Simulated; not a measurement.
Structures of Bi2Pd: which is lowest?

Plane-wave DFT with scalar-relativistic PAW potentials, cutoff 500 eV, Γ-centred meshes chosen by cell and gap, Gaussian smearing with energies taken to zero width. Every cell was relaxed (cell and atoms) in a run of its own, within the symmetry of its start. Functional: r2SCAN.

Relaxed structures (starts from databases or built by putting these elements on another compound's sites):
A. I4/mmm, 3 atoms in the computed cell, a = 3.383 Å, c = 13.233 Å; sites (symmetry × multiplicity) Bi 4mm × 4, Pd 4/mmm × 2; start: database
B. C2/m, 6 atoms in the computed cell, a = 12.858 Å, b = 4.302 Å, c = 5.731 Å, β = 103.5°; sites (symmetry × multiplicity) Bi m × 4 + m × 4, Pd m × 4; start: database

Problem. Rank them by energy. Could pressure change the order?

Solution.
```csv
structure,group,E − E(lowest) (meV/atom),V (Å³/atom),gap on mesh (eV)
B,C2/m,0.0,25.69,0.00
A,I4/mmm,45,25.24,0.00
```

B is lowest, 45 meV/atom under A. The two lowest differ in volume by under 3 %, too little for a first-order estimate of what pressure does to that pair (other pairs aren't weighed here); with rigid cells even 3 % in favour of the higher one would need about 9 GPa. Other structures may lie lower than all of these, and vibrations aren't counted.

Spin-orbit coupling is left out, which matters for the bands of heavy elements. For Tl, Pb and Bi spin-orbit coupling shifts energies too.

Cost: of two timed runs behind this (r2SCAN cell relaxation; inputs of 3 to 6 atoms), the shorter needed 12 min of wall time and the longer 41 min, on one thread of AMD EPYC (Zen 3) or Intel Xeon 6975P-C (Granite Rapids). Launch command: `dft run input.yaml --threads 1 --pin off --max-ram 2560MiB --backend cpu --events-out ev --progress --plain --runs-dir out`. The hosts were shared, and the program was a development build.
